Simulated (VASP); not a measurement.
# CdO (Monteponite) (Fm-3m) in VASP: settings compared, part 3 of 3

VASP 6.6.1. Earlier steps stand in the parts before.

### 6 Band structure, PBE

POSCAR reads:

```
CdO
1.0
    0.0000000000      2.3495000000      2.3495000000
    2.3495000000      0.0000000000      2.3495000000
    2.3495000000      2.3495000000      0.0000000000
Cd O
1 1
Direct
    0.0000000000      0.0000000000      0.0000000000
    0.5000000000      0.5000000000      0.5000000000
```

INCAR.step1 reads:

```
SYSTEM = CdO
PREC = Accurate
ENCUT = 520
EDIFF = 1E-6
ISMEAR = -1
SIGMA = 0.05
LREAL = .FALSE.
LASPH = .TRUE.
NELM = 80
ALGO = Normal
ISIF = 2
LWAVE = .FALSE.
LCHARG = .TRUE.
GGA = PE
NBANDS = 16
```

KPOINTS.step1 reads:

```
regular mesh
0
G
  10 10 10
  0 0 0
```

INCAR.step2 reads:

```
SYSTEM = CdO
PREC = Accurate
ENCUT = 520
EDIFF = 1E-6
ISMEAR = 0
SIGMA = 0.05
LREAL = .FALSE.
LASPH = .TRUE.
NELM = 80
ALGO = Normal
ISIF = 2
LWAVE = .FALSE.
LCHARG = .FALSE.
GGA = PE
NBANDS = 16
ICHARG = 11
```

KPOINTS.step2 reads:

```
path GXWKGLUWLK,UX
10
line-mode
reciprocal
 0.0000000000  0.0000000000  0.0000000000  G
 0.5000000000  0.0000000000  0.5000000000  X

 0.5000000000  0.0000000000  0.5000000000  X
 0.5000000000  0.2500000000  0.7500000000  W

 0.5000000000  0.2500000000  0.7500000000  W
 0.3750000000  0.3750000000  0.7500000000  K

 0.3750000000  0.3750000000  0.7500000000  K
 0.0000000000  0.0000000000  0.0000000000  G

 0.0000000000  0.0000000000  0.0000000000  G
 0.5000000000  0.5000000000  0.5000000000  L

 0.5000000000  0.5000000000  0.5000000000  L
 0.6250000000  0.2500000000  0.6250000000  U

 0.6250000000  0.2500000000  0.6250000000  U
 0.5000000000  0.2500000000  0.7500000000  W

 0.5000000000  0.2500000000  0.7500000000  W
 0.5000000000  0.5000000000  0.5000000000  L

 0.5000000000  0.5000000000  0.5000000000  L
 0.3750000000  0.3750000000  0.7500000000  K

 0.6250000000  0.2500000000  0.6250000000  U
 0.5000000000  0.0000000000  0.5000000000  X
```

Potentials or basis: VASP PAW PBE potentials, release 54 (Cd, O).

Started as:

```sh
cat potpaw_PBE.54/Cd/POTCAR potpaw_PBE.54/O/POTCAR > POTCAR
cp INCAR.step1 INCAR
cp KPOINTS.step1 KPOINTS
mpirun -np 1 vasp_std > vasp.out
cp INCAR.step2 INCAR
cp KPOINTS.step2 KPOINTS
mpirun -np 1 vasp_std > vasp.out
```

OUTCAR:

```text
SYSTEM = CdO
   PREC = Accurate
   ENCUT = 520
   EDIFF = 1E-6
   ISMEAR = 0
   LREAL = .FALSE.
   LASPH = .TRUE.
   NELM = 80
   ISIF = 2
   GGA = PE
   ICHARG = 11

 ion  position               nearest neighbor table
   1  0.000  0.000  0.000-   2 2.35   2 2.35   2 2.35   2 2.35   2 2.35   2 2.35
   2  0.500  0.500  0.500-   1 2.35   1 2.35   1 2.35   1 2.35   1 2.35   1 2.35

  LATTYP: Found a face centered cubic cell.
 ALAT       =     4.6990000000

  Lattice vectors:

 A1 = (   0.0000000000,   2.3495000000,   2.3495000000)
 A2 = (   2.3495000000,   0.0000000000,   2.3495000000)
 A3 = (   2.3495000000,   2.3495000000,   0.0000000000)

Analysis of symmetry for initial positions (statically):
=====================================================================
 Subroutine PRICEL returns:
 Original cell was already a primitive cell.

 Routine SETGRP: Setting up the symmetry group for a
 face centered cubic supercell.

 Subroutine GETGRP returns: Found 48 space group operations
 (whereof 48 operations were pure point group operations)
 out of a pool of 48 trial point group operations.

[... 156 lines left out ...]

 E-fermi :   2.0512     XC(G=0): -11.6986

 val. band max:        2.0379931379   @ k =   0.5000   0.5000   0.5000
 cond. band min:       2.0598131728   @ k =   0.0556   0.0556   0.0556
 fundamental gap:      0.0218200349
 Fermi energy:         2.0512343473

 k-point     1 :       0.0000    0.0000    0.0000
  band No.  band energies     occupation
      1     -15.3284      2.00000
      2      -4.6604      2.00000
      3      -4.6604      2.00000
      4      -4.6604      2.00000
      5      -4.3679      2.00000
      6      -4.3679      2.00000
[... 433 lines left out ...]
      3      -4.7906      2.00000
      4      -4.6589      2.00000
      5      -3.9853      2.00000
      6      -3.8151      2.00000
[... 8 lines left out ...]
     15      22.0432      0.00000
     16      27.1493      0.00000

 [... further k-points ...]

------------------------ aborting loop because EDIFF is reached ----------------------------------------

  FORCE on cell =-STRESS in cart. coord.  units (eV):
  Direction    XX          YY          ZZ          XY          YZ          ZX
  --------------------------------------------------------------------------------------
  -------------------------------------------------------------------------------------
  Total        0.0468584      0.0468584      0.0468584      0.0000000      0.0000000      0.0000000
  in kB        2.8942873      2.8942873      2.8942873      0.0000000      0.0000000      0.0000000
  external PRESSURE =       2.8942873 kB  Pullay stress =       0.0000000 kB

 VOLUME and BASIS-vectors are now :
 -----------------------------------------------------------------------------
  energy-cutoff  :      520.00
  volume of cell :       25.94
      direct lattice vectors                 reciprocal lattice vectors
     0.000000000  2.349500000  2.349500000    -0.212811236  0.212811236  0.212811236
     2.349500000  0.000000000  2.349500000     0.212811236 -0.212811236  0.212811236
     2.349500000  2.349500000  0.000000000     0.212811236  0.212811236 -0.212811236

 POSITION                                       TOTAL-FORCE (eV/Angst)
 -----------------------------------------------------------------------------------
      0.00000      0.00000      0.00000         0.000000      0.000000      0.000000
      2.34950      2.34950      2.34950        -0.000000     -0.000000     -0.000000
 -----------------------------------------------------------------------------------
    total drift:                                0.000000      0.000000      0.000000

  FREE ENERGIE OF THE ION-ELECTRON SYSTEM (eV)
  ---------------------------------------------------
  free  energy   TOTEN  =        -7.7744033380 eV

  energy  without entropy=       -7.7713417984  energy(sigma->0) =       -7.77287257
```

OSZICAR.step1:

```text
N       E                     dE             d eps       ncg     rms          rms(c)
DAV:   1     0.114657468003E+03    0.11466E+03   -0.10272E+04  1552   0.115E+03
DAV:   2    -0.626970502313E+01   -0.12093E+03   -0.11179E+03  1720   0.288E+02
DAV:   3    -0.950092849438E+01   -0.32312E+01   -0.32261E+01  1816   0.520E+01
DAV:   4    -0.950783707020E+01   -0.69086E-02   -0.69085E-02  1904   0.236E+00
DAV:   5    -0.950785647130E+01   -0.19401E-04   -0.19401E-04  1880   0.113E-01    0.106E+01
DAV:   6    -0.775249305813E+01    0.17554E+01   -0.48574E+00  1976   0.377E+01    0.933E+00
DAV:   7    -0.771636456144E+01    0.36128E-01   -0.70185E-01  1600   0.795E+00    0.474E+00
DAV:   8    -0.770006908541E+01    0.16295E-01   -0.94759E-02  1584   0.273E+00    0.742E-01
DAV:   9    -0.769670056060E+01    0.33685E-02   -0.77180E-03  1792   0.924E-01    0.108E-01
DAV:  10    -0.769679546477E+01   -0.94904E-04   -0.77568E-04  1648   0.298E-01    0.396E-02
DAV:  11    -0.769683134541E+01   -0.35881E-04   -0.61321E-05  1808   0.761E-02    0.212E-02
DAV:  12    -0.769682699394E+01    0.43515E-05   -0.11144E-05  1656   0.330E-02    0.681E-03
DAV:  13    -0.769682684748E+01    0.14646E-06   -0.63933E-07  1072   0.832E-03
   1 F= -.76968268E+01 E0= -.76965576E+01  d E =-.538548E-03
```

Wall time 38 s (1 thread of AMD EPYC 7R13 (Zen 3), shared host); peak memory 0.14 GiB.

Results:

| Item | Value |
| --- | --- |
| Band gap along the path | none (metal or under the smearing width) |

Levels at the corners of the path, in eV from the Fermi level:
```
point  band 7  band 8  band 9  band 10  band 11  band 12
    Γ   -1.49   -1.49   -1.49    -0.59    14.83    16.87
    X   -4.49   -2.47   -2.47     3.72     8.39    11.06
    X   -4.49   -2.47   -2.47     3.72     8.39    11.06
    W   -3.16   -3.16   -2.03     5.84     8.78     8.78
    W   -3.16   -3.16   -2.03     5.84     8.78     8.78
    K   -3.56   -3.04   -1.42     5.27     8.46     8.49
    K   -3.56   -3.04   -1.42     5.27     8.46     8.49
    Γ   -1.49   -1.49   -1.49    -0.59    14.83    16.87
    Γ   -1.49   -1.49   -1.49    -0.59    14.83    16.87
    L   -3.97   -0.17   -0.17     4.28     7.15    11.79
    L   -3.97   -0.17   -0.17     4.28     7.15    11.79
    U   -3.56   -3.04   -1.42     5.27     8.46     8.49
    U   -3.56   -3.04   -1.42     5.27     8.46     8.49
    W   -3.16   -3.16   -2.03     5.84     8.78     8.78
    W   -3.16   -3.16   -2.03     5.84     8.78     8.78
    L   -3.97   -0.17   -0.17     4.28     7.15    11.79
    L   -3.97   -0.17   -0.17     4.28     7.15    11.79
    K   -3.56   -3.04   -1.42     5.27     8.46     8.49
    U   -3.56   -3.04   -1.42     5.27     8.46     8.49
    X   -4.49   -2.47   -2.47     3.72     8.39    11.06
```

Caveat: the log is that of the step along the path at fixed density, whose energy, stress, charges and moments have no meaning; this crystal is a semiconductor, whose small gap the functional closes, so the metal is an error of the method.

### 7 Summary

| level | potentials or basis | cutoff (eV) | pressure (GPa) |
| --- | --- | --- | --- |
| BLYP | VASP PAW PBE potentials, release 64 (Cd, O) | 520 | - |
| PW91 | VASP PAW PBE potentials, release 64 (Cd, O) | 520 | - |
| PBE | VASP PAW PBE potentials, release 64 (Cd, O_h) | 900 | 7.2 |
| PBE | VASP PAW PBE potentials, release 64 (Cd, O_s) | 400 | 6.7 |
| PBE | VASP PAW PBE potentials, release 54 (Cd, O) | 520 | - |

Alike in all rows: task band structure; no spin polarisation; cell as given; k mesh 10 × 10 × 10; smearing fermi-dirac 0.05 eV.

Caveats: this crystal is a semiconductor, whose small gap the functional closes, so the metal is an error of the method; the PAW data sets were made with another functional, which shifts forces and pressure a little (some runs); the cutoff is under 1.25 times the usual one of these potentials, so pressure, stress and relaxed cells hold a basis-set (Pulay) error (some runs).

Total energies depend on the potentials used, so only differences within one code and one set of settings carry meaning.
